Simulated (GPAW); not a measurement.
Runs of GPAW 26.7.0 on GaN. Symmetry: P6_3mc, No. 186, hexagonal system. The conventional cell has a = 3.180 Å, b = 3.180 Å, c = 5.166 Å, α = 90.00°, β = 90.00°, γ = 120.00°. Around Ga (site symmetry 3m) lie 4 N at 1.94 to 1.95 Å. N (site symmetry 3m) is surrounded by 4 Ga at 1.94 to 1.95 Å. 

```tsv
task	level	potentials or basis	spin	cell	cutoff (eV)	optimizer	fmax	max steps	band path	band points	grid spacing	gap on the mesh (eV)	pressure (GPa)	relaxed volume (Å³/atom)	largest force (eV/Å)
relaxation of cell and atoms	rSCAN	GPAW PAW data sets (gpaw-data 1.2.1), pw	off	relaxed	800	LBFGS	0.01 eV/Å	60	-	-	-	2.33	0.0	11.67	-
band structure	PBEsol	PAW data sets generated in the run's folder for this functional, pw	SOC, no magnetisation	as given	800	-	-	-	GMKGALHA,LM,KH	100	-	2.03	9.3	-	0.18
relaxation of cell and atoms	rSCAN+D3(BJ)	GPAW PAW data sets (gpaw-data 1.2.1), pw	off	relaxed	800	BFGS	0.01 eV/Å	60	-	-	-	(b)	0.0	11.56	0.01
band structure	vdW-DF2	GPAW PAW data sets (gpaw-data 1.2.1), pw	SOC, no magnetisation	as given	800	-	-	-	GMKGALHA,LM,KH	100	-	(a)	-	-	0.17
band structure	optB88-vdW	GPAW PAW data sets (gpaw-data 1.2.1), pw	SOC, no magnetisation	as given	800	-	-	-	GMKGALHA,LM,KH	100	-	2.17	-	-	0.17
relaxation of cell and atoms	PBE	GPAW PAW data sets (gpaw-data 1.2.1), pw	off	relaxed to 2 GPa	800	BFGS	0.01 eV/Å	100	-	-	-	1.68	1.9	-	-
band structure	PBE	GPAW PAW data sets (gpaw-data 1.2.1), fd	off	as given	-	-	-	-	GMKGALHA,LM,KH	100	0.16 Å	2.12	-	-	0.18
band structure	PBE	GPAW PAW data sets (gpaw-data 1.2.1), lcao:dzp	off	as given	-	-	-	-	GMKGALHA,LM,KH	100	0.2 Å	2.02	-	-	0.18
band structure	revTPSS	GPAW PAW data sets (gpaw-data 1.2.1), pw	SOC, no magnetisation	as given	800	-	-	-	GMKGALHA,LM,KH	100	-	1.87	12.5	-	0.18
band structure	MS2	GPAW PAW data sets (gpaw-data 1.2.1), pw	SOC, no magnetisation	as given	800	-	-	-	GMKGALHA,LM,KH	100	-	2.08	9.9	-	0.21
```

Alike in all rows: k mesh 7 × 7 × 4; smearing fermi-dirac 0.05 eV.

Task: Estimate the missing entries.

Result: (a) 2.22; (b) 2.40.

Caveats: the data sets keep Ga 3d, Li 1s and Be 1s frozen, and some such compounds lay over 1.5 % in volume off other programs (some runs); the PAW data sets were made with another functional, which shifts forces and pressure a little (some runs); spin-orbit coupling was added after a scalar SCF, so levels and gaps hold it while energy, forces, pressure and moments don't (some runs); this program's spin-orbit splittings come out too wide for heavy elements (some runs); the real-space grid changes only in steps as the cell moves (some runs); the real-space grid adds noise to forces (some runs); the basis of atomic orbitals isn't converged, which shifts pressures, moduli and gaps (some runs).

A k mesh can miss the band edges, and rows without SOC leave out spin-orbit coupling on Ga.

Cost: 10 timed runs behind this (inputs of 4 atoms) took 39 s to 5.7 min of wall time each (median 2 min), on one thread of Intel Xeon 6975P-C (Granite Rapids) or Intel Xeon Platinum 8488C (Sapphire Rapids). Of these: vdW-DF2 band structure, 39 s; PBEsol band structure, 55 s; PBE cell relaxation, 73 s; revTPSS band structure, 2.3 min; PBE band structure (2 runs), 2.1 to 3.2 min each; rSCAN cell relaxation, 5.7 min. Each time covers all that its run computed. The hosts were shared with other jobs, which can slow a run.
